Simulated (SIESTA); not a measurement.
Runs of SIESTA 5.4.2 on ZrO2. Symmetry: P4_2/mnm, No. 136, tetragonal system. Conventional cell: a = 4.868 Å, b = 4.868 Å, c = 3.259 Å, α = 90.00°, β = 90.00°, γ = 90.00°. Zr (site symmetry mmm) is surrounded by 6 O at 2.10 to 2.11 Å. Around O (site symmetry m2m) lie 3 Zr at 2.10 to 2.11 Å. Measurements of this composition are mostly on another form, of space group No. 14.

```csv
task,level,potentials or basis,k mesh,gap on the mesh (eV),pressure (GPa),V0 of scaled cells (Å³/atom),B0 (GPa)
equation of state,PBEsol,"PseudoDojo 0.4 standard (PBEsol files), DZP (energy shift 0.003 Ry; two zetas on semicore shells)",4 × 4 × 6,-,-,13.03,208
band structure,LDA,"PseudoDojo 0.4 standard (LDA files), DZP (energy shift 0.003 Ry; two zetas on semicore shells)",6 × 6 × 8,(c),(a),-,-
band structure,PBEsol,"PseudoDojo 0.4 standard (PBEsol files), DZP (energy shift 0.003 Ry; two zetas on semicore shells)",6 × 6 × 8,3.32,2.6,-,-
equation of state,LDA,"PseudoDojo 0.4 standard (LDA files), DZP (energy shift 0.003 Ry; two zetas on semicore shells)",4 × 4 × 6,-,-,12.76,(b)
```

Alike in all rows: no spin polarisation; cell as given; smearing fermi-dirac 0.05 eV; grid cutoff 800 Ry; energy shift 0.003 Ry.

Fill in the values left out.

(a) -1.7; (b) 220; (c) 3.29.

Caveats: the basis of atomic orbitals isn't converged, which shifts pressures, moduli and gaps; the cell was scaled at fixed shape and fractional positions, which overstates the stiffness of a crystal with free parameters, most of all of layers and chains (some runs).

A k mesh can miss the band edges, and the runs leave out spin-orbit coupling on Zr.

Not every run made on this cell is shown here.

Wall time of the runs with 6 atoms in the input: LDA band structure, 7.2 min; PBEsol band structure, 7.4 min; LDA equation of state, 14 min; PBEsol equation of state, 37 min. They ran on one thread of various AMD EPYC, Arm Neoverse and Intel Xeon processors. Each time covers all that its run computed. The hosts were shared, so the times are rough.
